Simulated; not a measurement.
# Hf₂Si: equilibrium cell

Method: plane-wave DFT with PAW (420 eV, 500 eV for r²SCAN). Each run relaxes cell and atoms to zero pressure from this start:

```
Hf Si
1.0
    -3.27535    3.27535    2.58282
     3.27535   -3.27535    2.58282
     3.27535    3.27535   -2.58282
Hf Si
4 2
Direct
  0.84351 0.65649 0.50000
  0.34351 0.84351 0.18703
  0.15649 0.34351 0.50000
  0.65649 0.15649 0.81297
  0.75000 0.75000 0.00000
  0.25000 0.25000 0.00000
```

| Property | Result |
| --- | --- |
| Γ-centred k-mesh | 10×10×10 |
| occupation rule | Gaussian smearing, 0.1 eV |
| spin treatment | unpolarised |

Lengths are those of the conventional cell, space group I4/mcm.

**Question.** Order by relaxed volume, smallest first.
A. LDA
B. PBEsol
C. PBE
D. r2SCAN

**Answer.** A (17.69 Å³/atom), B (18.17 Å³/atom), D (18.53 Å³/atom), C (18.76 Å³/atom).

```
functional a (Å) c (Å) volume (Å³/atom) gap on mesh (eV)
       LDA  6.449  5.104             17.69             metal
    PBEsol  6.511  5.143             18.17             metal
       PBE  6.584  5.193             18.76             metal
    r2SCAN  6.560  5.168             18.53             metal
```

Cost: 4 runs of about 20 core-minutes in all, on Intel Xeon Processor @ 2.70GHz (shared hosts).